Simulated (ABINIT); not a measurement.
Crystal: PtS.

```
Pt S
1.0
     3.49446    0.00000    0.00000
     0.00000    3.49446    0.00000
     0.00000    0.00000    6.11629
Pt S
2 2
Cartesian
  0.0000 1.7472 0.0000
  1.7472 0.0000 3.0581
  0.0000 0.0000 1.5291
  0.0000 0.0000 4.5872
```

The cell comes from a database or a generator and needn't be the stable form of this composition.

Program: ABINIT 10.8.3 (patched build). Alike in all runs: task band structure; potentials or basis JTH PAW PBE v2.0; no spin polarisation; cell as given; k mesh 8 × 8 × 5; cutoff (eV) 653; smearing fermi-dirac 0.05 eV.

Problem. Order these runs on this cell by their pressure, lowest first.
A. level PBEsol
B. level LDA
C. level BLYP

Solution. B (-4.7 GPa), A (-1.7 GPa), C (11.0 GPa).

Caveats: the PAW data sets were made with another functional, which shifts forces and pressure a little; the atomic spheres overlap.

Wall-clock times with 4 atoms in the input: LDA band structure, 5.7 min; BLYP band structure, 5.7 min; PBEsol band structure, 5.8 min. They ran on one thread of Arm Neoverse V1. This isn't a like-for-like benchmark. The hosts were shared with other jobs.
